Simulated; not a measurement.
# Varying the input for Cs2O

All trials start from this input:

```yaml
crystal:
  lattice:
    - [2.1279991083, 1.228600858, 6.33]
    - [-2.1279991083, 1.228600858, 6.33]
    - [0.0, -2.457201716, 6.33]
  atoms:
    - { symbol: Cs, position: [0.256, 0.256, 0.256] }
    - { symbol: Cs, position: [0.744, 0.744, 0.744] }
    - { symbol: O, position: [0.0, 0.0, 0.0] }
basis:
  ecutwfc: 420
kpoints:
  mp_grid: { grid: [6, 6, 6] }
hamiltonian:
  xc: pbe
scf:
  occupations: { method: gaussian, width: 0.1 }
output:
  forces: true
  stress: true
  eigenvalues: true
```

Command:

```bash
dft run input.yaml --threads 1 --pin off --max-ram 1331MiB --backend cpu --events-out ev --progress --plain --runs-dir out
```

The run converges in 8 SCF iterations on 32 irreducible k-points: pressure 0.96 GPa, largest force 0.021 eV/Å, gap on the sampled k-points 1.14 eV.

These settings were drawn at random to show what each does; none of the numbers is a converged property of the crystal. Each trial's input is given as a difference from the reference's; energies are extrapolated to zero smearing where there is one, and pressure is positive in compression.

Problem. Trial 1:

```diff
 kpoints:
-  mp_grid: { grid: [6, 6, 6] }
+  mp_grid: { grid: [1, 1, 1], shift: [0.25, 0.25, 0.25] }
 hamiltonian:
+  hubbard:
+    sites: [{ species: O, l: p, u_eff: 1.9 }]
+    projectors: ortho-atomic
 scf:
-  occupations: { method: gaussian, width: 0.1 }
+  occupations: { method: cold, width: 0.046 }
```

What does the program give?

Solution. The run converges in 11 SCF iterations on 1 irreducible k-point: pressure 6.30 GPa, largest force 2.624 eV/Å, gap on the sampled k-points 2.90 eV. Under a U the state reached may not be the lowest.

Wall times with 3 atoms in the input: PBE+U single point, 3.8 s; PBE single point, 8.9 s. They ran on one thread (processor not recorded). The times give a sense of scale, and aren't a controlled comparison. The program was a development build.
